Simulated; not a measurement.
## Comparing structures of CdSiP2

Level of theory: DFT PBE, scalar-relativistic, plane waves, PAW. All cells share a 420 eV cutoff and Γ-centred k meshes spaced at most 0.3 Å⁻¹ (0.19 for metals, 2π included).

Temperature and zero-point effects are left out. The comparison covers the computed candidates alone. For metals, differences of a few meV/atom aren't resolved.  Against the elements the lowest lies at -0.23 eV/atom.

3 of the 3 relaxed structures, chosen for unlike contacts. Contacts of a pair count up to 1.25 times its shortest distance.

| cell | type or group | contacts | shortest Cd–P (Å) | V (Å³/atom) | gap on mesh (eV) | ΔE (meV/atom) |
| --- | --- | --- | --- | --- | --- | --- |
| A | layered alpha-NaFeO2 | Cd: 6 Cd + 6 P; Si: 6 P; P: 3 Cd + 3 Si | 2.80 | 17.64 | 0.00 | 265 |
| B | P6_3/mmc | Cd: 6 Cd + 2 P; Si: 6 P; P: 1 Cd + 3 Si | 2.47 | 20.44 | 0.00 | 318 |
| C | I-42d | Cd: 4 P; Si: 4 P; P: 2 Cd + 2 Si | 2.58 | 21.67 | 1.42 | 0 |

With H = E + PV at fixed volumes, which structure takes over first under pressure?

Enthalpies over C in meV/atom, with 1 GPa Å³ = 6.24 meV:

| P (GPa) | A | B |
| --- | --- | --- |
| 0 | 265 | 318 |
| 5 | 139 | 280 |
| 17 | -162 | 188 |

A (layered alpha-NaFeO2) crosses zero first, at 265 / (6.24 × 4.03) = 11 GPa. This holds only while the pressure stays small beside the bulk moduli; compression, and phases that weren't computed, would shift it.

Timing: 10 of the runs behind this (inputs of 2 to 8 atoms) took 1.4 s to 2.9 min of wall time each (median 21 s), on 1 to 4 threads of various AMD EPYC and Arm Neoverse processors (where recorded). Launch command of the longest: `dft run input.yaml --threads 1 --pin off --max-ram 2560MiB --backend cpu --events-out ev --progress --plain --runs-dir out`. Some hosts were shared with other jobs. The program was a development build.
